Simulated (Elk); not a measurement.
MgRh: near-edge spectrum at the Mg K edge

```
CELL_PARAMETERS angstrom
3.09920 0.00000 0.00000
0.00000 3.09920 0.00000
0.00000 0.00000 3.09920
ATOMIC_POSITIONS crystal
Mg 0.00000 0.00000 0.00000
Rh 0.50000 0.50000 0.50000
```

Atoms are numbered in the order listed.

The cell is COD entry 1539836, as deposited and not checked against the literature; nothing was relaxed.

Spin polarisation is left out, and whether a magnetic state lies lower isn't shown here.

The calculation used Elk 11.2.3 with local patches, DFT, PBE, all-electron APW+lo, Dirac cores, scalar-relativistic bands.

Settings: a Γ-centred 11×11×11 k mesh, Fermi–Dirac smearing of 0.272 eV, R·Kmax = 8 on the mean sphere radius, lmax = 10, no spin polarisation; Elk's stock basis has no local orbital for empty d or f shells, so empty levels can lie too high; no run of a second program bears this one out, and levels, gaps and moments can depend on Elk's basis and start.

The Mg 1s shell is put among the bands by a local orbital, and Im ε is summed over dipole transitions between independent particles: no core hole and no many-body shifts, Lorentzian width 0.27 eV, then smoothed by a Gaussian of σ = 0.45 eV. The mean is that of the xx, yy and zz components. Energies count from the threshold (the core level to the lowest empty state), 1254 eV on the Kohn–Sham scale; measured edges lie higher. Heights depend on the basis, and the smearing of the occupations adds weight just under the threshold. Peak positions grow less certain, by 1 to 2 eV, past some 12 eV over an onset, and fine ripples come from the finite k mesh.

Where do the distinct peaks (prominence of 5 units or more within the range shown) of the orientation-averaged spectrum lie (height, with the largest as 100)?

2.5 eV (28), 9.3 eV (71), 16.3 eV (100).

Tabulate the spectrum, scaled to 100 at the maximum of the mean.


```csv
E − threshold (eV),mean
-1.5,2
-0.7,5
0.1,11
0.9,17
1.7,26
2.5,28
3.3,26
4.1,24
4.9,19
5.7,22
6.4,25
7.2,34
8.0,47
8.8,65
9.6,69
10.4,57
11.2,55
12.0,55
12.8,55
13.6,55
14.4,67
15.2,85
16.0,98
16.8,92
17.6,77
```

Timing: the Elk run behind this (2 atoms in its input) took 1.7 min of wall time on one thread (processor not recorded).
